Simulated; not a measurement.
Computed with DFT PBE, scalar-relativistic, plane waves, PAW. All cells share a 420 eV cutoff and Γ-centred k meshes spaced at most 0.3 Å⁻¹ (0.19 for metals, 2π included).

All energies are static (0 K, no zero-point motion). Only the structures computed here compete, so a lower one can exist. The k mesh leaves about 4 meV/atom of noise in metals. Spin–orbit coupling is left out. No run is spin-polarised.

6 distinct structures were compared, and only named types are asked about.

(1) Which is lower for Ta2N, the cuprite or the CaCl2 structure, and by how much?

(2) Which is lower for Ta2N, the cuprite or the cadmium iodide structure, and by how much?

(3) Which is lower for Ta2N, the CaCl2 or the cadmium iodide structure, and by how much?

Results:

(1) The CaCl2 structure, by 696 meV/atom. It takes 13.4 Å³/atom against 16.3.

(2) The cadmium iodide structure, by 616 meV/atom. It takes 13.6 Å³/atom against 16.3.

(3) The CaCl2 structure, by 80 meV/atom. It takes 13.4 Å³/atom against 13.6.

Cost: 10 of the runs behind this (inputs of 2 to 30 atoms) took 17 s to 6.6 min of wall time each (median 1.7 min), on 1 to 4 threads of Intel Xeon 6975P-C (Granite Rapids) or Intel Xeon Platinum 8259CL (Skylake/Cascade Lake), where recorded. Some hosts were shared, and the program was a development build.
